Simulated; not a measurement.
All numbers below come from DFT PBE, scalar-relativistic, plane waves, PAW. All cells share a 420 eV cutoff and Γ-centred k meshes spaced at most about 0.3 Å⁻¹ (about 0.25 or finer for metals, 2π included). No spin polarisation.

Each guess is relaxed in cell and atoms at zero pressure, on a coarse mesh first where it starts far from rest and then on a converged one. The steps can't lower the symmetry of the start, but it can rise. Energies are static (0 K, no zero-point motion).

This guess for ReB₂ isn't its lowest structure:

```
CELL_PARAMETERS angstrom
0.00000 2.49576 2.49576
2.49576 0.00000 2.49576
2.49576 2.49576 0.00000
ATOMIC_POSITIONS crystal
Re 0.50000 0.50000 0.50000
B 0.25000 0.25000 0.25000
B 0.75000 0.75000 0.75000
```

Problem. What does it relax into?

Solution. Fm-3m at 10.4 Å³/atom → Fm-3m (fluorite type) at 10.9 Å³/atom. Conventional cell: a = 5.075 Å. Around Re lie 8 B at 2.20 Å; B has 4 Re at 2.20 Å and 6 B at 2.54 Å.

```
Re B
1.0
     0.00000    2.53758    2.53758
     2.53758    0.00000    2.53758
     2.53758    2.53758    0.00000
Re B
1 2
Direct
  0.50000 0.50000 0.50000
  0.25000 0.25000 0.25000
  0.75000 0.75000 0.75000
```

Problem. How far does this end lie above the lowest form of ReB₂ relaxed in the same way, and what is that form?

Solution. It lies 1.32 eV/atom above the lowest of the 5 forms computed, a structure that the Crystallography Open Database (COD) lists. Space group P6_3/mmc (No. 194), hexagonal, a = 2.910 Å, c = 7.497 Å. Around Re lie 8 B at 2.23–2.26 Å; B has 3 B at 1.83 Å and 4 Re at 2.23–2.26 Å. That form has 9.2 Å³/atom and no gap on its mesh, nor has the guess's end. Counting B atoms around Re (those within 1.25 times the shortest such distance or 1.15 times the sum of covalent radii), the guess's end and the lowest form both have Re 8. The lowest form holds B–B nets (shortest 1.83 Å); in the guess's end the shortest B–B distance is 2.54 Å.

Spin–orbit coupling, which can matter for Re, is left out. Some types were kept out of the candidates beforehand, so the set may lack a known form.
